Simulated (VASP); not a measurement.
# Cs2SnBr6 (Fm-3m) in VASP: relaxation of cell and atoms with PBEsol+D3(BJ)

Aim: the relaxation of cell and atoms of Cs2SnBr6 with PBEsol+D3(BJ).

Program: VASP 6.6.1. These are calculated values, not measurements. Logs are shortened: lines on timing, memory, paths and dates and some standing lists are left out, and cuts for length are marked.

## Step 1: Starting point

Symmetry: Fm-3m, No. 225, cubic system. Conventional cell: a = 10.986 Å, b = 10.986 Å, c = 10.986 Å, α = 90.00°, β = 90.00°, γ = 90.00°. Around Cs (site symmetry -43m) lie 12 Br at 3.89 Å. Around Sn (site symmetry m-3m) lie 6 Br at 2.63 Å. Around Br (site symmetry 4mm) lie 1 Sn at 2.63 Å.

The cell is a database's computed one.

## Step 2: Relaxation of cell and atoms, PBEsol+D3(BJ)

File INCAR:

```
SYSTEM = Cs2SnBr6
  PREC = Accurate
  ENCUT = 600
  EDIFF = 1E-7
  ISMEAR = 0
  SIGMA = 0.02
  LREAL = .FALSE.
  LASPH = .TRUE.
  NELM = 100
  ALGO = Fast
  ISIF = 3
  LWAVE = .FALSE.
  LCHARG = .FALSE.
  GGA = PS
  IVDW = 12
  IBRION = 2
  NSW = 100
  EDIFFG = -0.002
```

File KPOINTS:

```
regular mesh
0
G
  4 4 4
  0 0 0
```

File POSCAR:

```
Cs2SnBr6
1.0
    0.0000000000      5.4931416073      5.4931416073
    5.4931416073      0.0000000000      5.4931416073
    5.4931416073      5.4931416073      0.0000000000
Cs Sn Br
2 1 6
Direct
    0.7500000000      0.7500000000      0.7500000000
    0.2500000000      0.2500000000      0.2500000000
    0.0000000000      0.0000000000      0.0000000000
    0.2393516100      0.2393516100      0.7606483900
    0.7606483900      0.7606483900      0.2393516100
    0.7606483900      0.2393516100      0.2393516100
    0.2393516100      0.7606483900      0.2393516100
    0.2393516100      0.7606483900      0.7606483900
    0.7606483900      0.2393516100      0.7606483900
```

Potentials or basis: VASP PAW PBE potentials, release 64 (Cs_sv, Sn_d, Br).

On the command line:

```
> cat potpaw_PBE.64/Cs_sv/POTCAR potpaw_PBE.64/Sn_d/POTCAR potpaw_PBE.64/Br/POTCAR > POTCAR
> mpirun -np 1 vasp_std > vasp.out
```

OUTCAR:

```text
SYSTEM = Cs2SnBr6
   PREC = Accurate
   ENCUT = 600
   EDIFF = 1E-7
   ISMEAR = 0
   LREAL = .FALSE.
   LASPH = .TRUE.
   NELM = 100
   ISIF = 3
   GGA = PS
   IVDW = 12
   IBRION = 2
   NSW = 100
   EDIFFG = -0.002
 IVDW          = 12

 ion  position               nearest neighbor table
   1  0.750  0.750  0.750-
   2  0.250  0.250  0.250-
   3  0.000  0.000  0.000-   4 2.63   5 2.63   6 2.63   7 2.63   8 2.63   9 2.63
   4  0.239  0.239  0.761-   3 2.63
   5  0.761  0.761  0.239-   3 2.63
   6  0.761  0.239  0.239-   3 2.63
   7  0.239  0.761  0.239-   3 2.63
   8  0.239  0.761  0.761-   3 2.63
   9  0.761  0.239  0.761-   3 2.63

  LATTYP: Found a face centered cubic cell.
 ALAT       =    10.9862832146

  Lattice vectors:

 A1 = (   0.0000000000,   5.4931416073,   5.4931416073)
 A2 = (   5.4931416073,   0.0000000000,   5.4931416073)
 A3 = (   5.4931416073,   5.4931416073,   0.0000000000)

Analysis of symmetry for initial positions (statically):
=====================================================================
 Subroutine PRICEL returns:
 Original cell was already a primitive cell.

 Routine SETGRP: Setting up the symmetry group for a
 face centered cubic supercell.

 Subroutine GETGRP returns: Found 48 space group operations
 (whereof 48 operations were pure point group operations)
 out of a pool of 48 trial point group operations.

The static configuration has the point symmetry O_h .

Analysis of symmetry for dynamics (positions and initial velocities):
=====================================================================
 Subroutine PRICEL returns:
 Original cell was already a primitive cell.

 Routine SETGRP: Setting up the symmetry group for a
 face centered cubic supercell.

 Subroutine GETGRP returns: Found 48 space group operations
 (whereof 48 operations were pure point group operations)
 out of a pool of 48 trial point group operations.

The dynamic configuration has the point symmetry O_h .

 Subroutine INISYM returns: Found 48 space group operations
 (whereof 48 operations are pure point group operations),
 and found     1 'primitive' translations

----------------------------------------------------------------------------------------

                                     Primitive cell

  volume of cell :     331.5068

  direct lattice vectors                    reciprocal lattice vectors
     0.000000000  5.493141607  5.493141607    -0.091022594  0.091022594  0.091022594
     5.493141607  0.000000000  5.493141607     0.091022594 -0.091022594  0.091022594
     5.493141607  5.493141607  0.000000000     0.091022594  0.091022594 -0.091022594

  length of vectors
     7.768475361  7.768475361  7.768475361     0.157655758  0.157655758  0.157655758

  position of ions in fractional coordinates (direct lattice)
     0.750000000  0.750000000  0.750000000
     0.250000000  0.250000000  0.250000000
     0.000000000  0.000000000  0.000000000
     0.239351610  0.239351610  0.760648390
     0.760648390  0.760648390  0.239351610
     0.760648390  0.239351610  0.239351610
     0.239351610  0.760648390  0.239351610
     0.239351610  0.760648390  0.760648390
     0.760648390  0.239351610  0.760648390

  ion indices of the primitive-cell ions
   primitive index   ion index
                 1           1
                 2           2
                 3           3
                 4           4
                 5           5
                 6           6
                 7           7
                 8           8
                 9           9

----------------------------------------------------------------------------------------

 KPOINTS: regular mesh

Automatic generation of k-mesh.
 Grid dimensions read from file:
 generate k-points for:    4    4    4

 Generating k-lattice:

  Cartesian coordinates                     Fractional coordinates (reciprocal lattice)
    -0.022755649  0.022755649  0.022755649     0.250000000  0.000000000  0.000000000
     0.022755649 -0.022755649  0.022755649     0.000000000  0.250000000  0.000000000
     0.022755649  0.022755649 -0.022755649     0.000000000  0.000000000  0.250000000

  Length of vectors
     0.039413939  0.039413939  0.039413939

  Shift w.r.t. Gamma in fractional coordinates (k-lattice)
     0.000000000  0.000000000  0.000000000

 Subroutine IBZKPT returns following result:
 ===========================================

 Found      8 irreducible k-points:

 Following reciprocal coordinates:
            Coordinates               Weight
  0.000000  0.000000  0.000000      1.000000
  0.250000  0.000000  0.000000      8.000000
  0.500000  0.000000  0.000000      4.000000
  0.250000  0.250000  0.000000      6.000000
  0.500000  0.250000  0.000000     24.000000
 -0.250000  0.250000  0.000000     12.000000
  0.500000  0.500000  0.000000      3.000000
 -0.250000  0.500000  0.250000      6.000000
   k-points           NKPTS =      8   k-points in BZ     NKDIM =      8   number of bands    NBANDS=     44
   number of dos      NEDOS =    301   number of ions     NIONS =      9
   total plane-waves  NPLWV = 262144
   dimension x,y,z NGX =    64 NGY =   64 NGZ =   64
   dimension x,y,z NGXF=   128 NGYF=  128 NGZF=  128
   ions per type =               2   1   6
   NGX,Y,Z   is equivalent  to a cutoff of  13.70, 13.70, 13.70 a.u.
   NGXF,Y,Z  is equivalent  to a cutoff of  27.39, 27.39, 27.39 a.u.
 SYSTEM =  Cs2SnBr6
   PREC   = accura    normal or accurate (medium, high low for compatibility)
   ISTART =      0    job   : 0-new  1-cont  2-samecut
   ICHARG =      2    charge: 1-file 2-atom 10-const
   ISPIN  =      1    spin polarized calculation?
   LNONCOLLINEAR =      F non collinear calculations
   LSORBIT =      F    spin-orbit coupling
   LASPH  =      T    aspherical Exc in radial PAW
   ENCUT  =  600.0 eV  44.10 Ry    6.64 a.u.  15.52 15.52 15.52*2*pi/ulx,y,z
   NELM   =    100;   NELMIN=  2; NELMDL= -5     # of ELM steps
   EDIFF  = 0.1E-06   stopping-criterion for ELM
   LREAL  =      F    real-space projection
   EDIFFG = -.2E-02   stopping-criterion for IOM
   NSW    =    100    number of steps for IOM
   IBRION =      2    ionic relax: 0-MD 1-quasi-New 2-CG
   NFREE  =      1    steps in history (QN), initial steepest desc. (CG)
   ISIF   =      3    stress and relaxation
   ISYM   =      2    0-nonsym 1-usesym 2-fastsym
   POTIM  = 0.5000    time-step for ionic-motion
   TEBEG  =    0.0;   TEEND  =   0.0 temperature during run
   PSTRESS=    0.0 pullay stress
   NELECT =      74.0000    total number of electrons
   NUPDOWN=      -1.0000    fix difference up-down
   EMIN   =  10.00;   EMAX   =-10.00  energy-range for DOS
   EFERMI =   0.00;   METHOD = LEGACY
   ISMEAR =     0;   SIGMA  =   0.02  broadening in eV -4-tet -1-fermi 0-gaus
   EFERMI_NEDOS =   21; number of points for ismear=-14 and -15
   IALGO  =     68    algorithm
   IMIX   =      4    mixing-type and parameters
     AMIX     =   0.40;   BMIX     =  1.00
     AMIX_MAG =   1.60;   BMIX_MAG =  1.00
  volume/ion in A,a.u.               =      36.83       248.57
  Fermi-wavevector in a.u.,A,eV,Ry     =   0.993088  1.876665 13.418402  0.986225
  Thomas-Fermi vector in A             =   2.124946
   LORBIT       =      0    0 simple, 1 ext, 2 COOP (PROOUT), +10 PAW based schemes
   GGA     = PS    functional components
   LHFCALC =     F    Hartree Fock is set to
   AEXX    =    0.0000 exact exchange contribution
   IVDW    =    12    specifies the selected vdW correction
   LEPSILON=     F    determine dielectric tensor
   LRPA    =     F    only Hartree local field effects (RPA)
 conjugate gradient relaxation of ions
 non-spin polarized calculation
 RMM-DIIS sequential band-by-band and
 Gauss-broadening in eV      SIGMA  =   0.02
  energy-cutoff  :      600.00
  volume of cell :      331.51
 maximum number of plane-waves:     11096
 NGX is ok and might be reduce to    64
   NGX = 31   NGY = 31   NGZ = 31

--------------------------------------- Ionic step        1  -------------------------------------------

 number of electron      74.0000002 magnetization

 Free energy of the ion-electron system (eV)
  ---------------------------------------------------
  ext. energy  EPLUGINS =         0.00000000
  ---------------------------------------------------
  free energy    TOTEN  =       -28.54324949 eV

  energy without entropy =      -28.54324949  energy(sigma->0) =      -28.54324949

 E-fermi :  -0.0949     XC(G=0):  -8.1264

 val. band max:       -0.2067520784   @ k =   0.0000   0.0000   0.0000
 cond. band min:       1.1735052603   @ k =   0.0000   0.0000   0.0000
 fundamental gap:      1.3802573386
 Fermi energy:        -0.0948959495

 k-point     1 :       0.0000    0.0000    0.0000
  band No.  band energies     occupation
      1     -20.9970      2.00000
      2     -20.9970      2.00000
      3     -20.8996      2.00000
      4     -20.8996      2.00000
      5     -20.8996      2.00000
      6     -19.6983      2.00000
[... 499 lines left out ...]
  FREE ENERGIE OF THE ION-ELECTRON SYSTEM (eV)
  ---------------------------------------------------
  free  energy   TOTEN  =       -30.5637110905 eV

  energy  without entropy=      -30.5637110905  energy(sigma->0) =      -30.56371109

[... ionic steps 4 to 9 ...]

--------------------------------------- Ionic step       10  -------------------------------------------

 number of electron      74.0000001 magnetization

------------------------ aborting loop because EDIFF is reached ----------------------------------------

 Edisp (eV)   -2.22332

 E8    (eV) :    -1.5240
[... 83 lines left out ...]
  energy  without entropy=      -30.6982457845  energy(sigma->0) =      -30.69824578

--------------------------------------- Ionic step       12  -------------------------------------------

 number of electron      74.0000001 magnetization

 Free energy of the ion-electron system (eV)
  ---------------------------------------------------
  ext. energy  EPLUGINS =         0.00000000
  ---------------------------------------------------
  free energy    TOTEN  =       -28.47277125 eV

  energy without entropy =      -28.47277125  energy(sigma->0) =      -28.47277125

 E-fermi :   0.8539     XC(G=0):  -8.7885

 val. band max:        0.7466532288   @ k =   0.0000   0.0000   0.0000
 cond. band min:       1.7716593376   @ k =   0.0000   0.0000   0.0000
 fundamental gap:      1.0250061088
 Fermi energy:         0.8538579009

 k-point     1 :       0.0000    0.0000    0.0000
  band No.  band energies     occupation
      1     -20.1664      2.00000
      2     -20.1664      2.00000
      3     -20.0600      2.00000
      4     -20.0600      2.00000
      5     -20.0600      2.00000
      6     -18.6198      2.00000
[... 405 lines left out ...]
  FREE ENERGIE OF THE ION-ELECTRON SYSTEM (eV)
  ---------------------------------------------------
  free  energy   TOTEN  =       -30.6982558902 eV

  energy  without entropy=      -30.6982558902  energy(sigma->0) =      -30.69825589

 reached required accuracy - stopping structural energy minimisation
```

Run time: 17 min. Hardware: 1 thread of Intel Xeon 6975P-C (Granite Rapids), shared host; peak memory 0.72 GiB.

Results:

```yaml
Free_energy: -30.6983 eV
Relaxed_volume: 32.25 Å³/atom
Relaxed_cell: a = 7.432 Å, b = 7.432 Å, c = 7.432 Å, α = 60.00°, β = 60.00°, γ = 60.00°
Space_group_after_relaxing_to_0.05_Å: Fm-3m (No. 225)
Energy_gained_by_relaxing: 24.4 meV/atom
Ionic_steps: 12
Pressure_after_relaxing: 0.0 GPa
Band_gap_on_the_k_mesh: 1.02 eV, direct
Dispersion_energy_per_atom: -0.247 eV
```

The path:
```csv
step,energy change (eV),largest force (eV/Å),pressure (GPa),volume (Å³)
1,0.0000,0.0070,-1.43,331.51
2,-0.0829,0.3577,-0.23,315.99
3,-0.0846,0.4204,-0.01,313.62
4,-0.1328,0.3510,0.01,307.97
5,-0.2132,0.1380,0.25,291.41
6,-0.2156,0.0785,0.37,287.27
7,-0.2158,0.0904,0.34,288.10
8,-0.2142,0.0966,-0.41,293.61
9,-0.2192,0.0047,-0.01,290.54
10,-0.2192,0.0064,0.00,290.49
11,-0.2192,0.0048,0.00,290.41
12,-0.2192,0.0011,0.00,290.23
```

Final structure:
```
CELL_PARAMETERS angstrom
0.00000 5.25497 5.25497
5.25497 0.00000 5.25497
5.25497 5.25497 0.00000
ATOMIC_POSITIONS crystal
Cs 0.75000 0.75000 0.75000
Cs 0.25000 0.25000 0.25000
Sn 0.00000 0.00000 0.00000
Br 0.24864 0.24864 0.75136
Br 0.75136 0.75136 0.24864
Br 0.75136 0.24864 0.24864
Br 0.24864 0.75136 0.24864
Br 0.24864 0.75136 0.75136
Br 0.75136 0.24864 0.75136
```

Caveat: the PAW data sets were made with another functional, which shifts forces and pressure a little; spin-orbit coupling is left out, which moves the levels of the heavy elements.
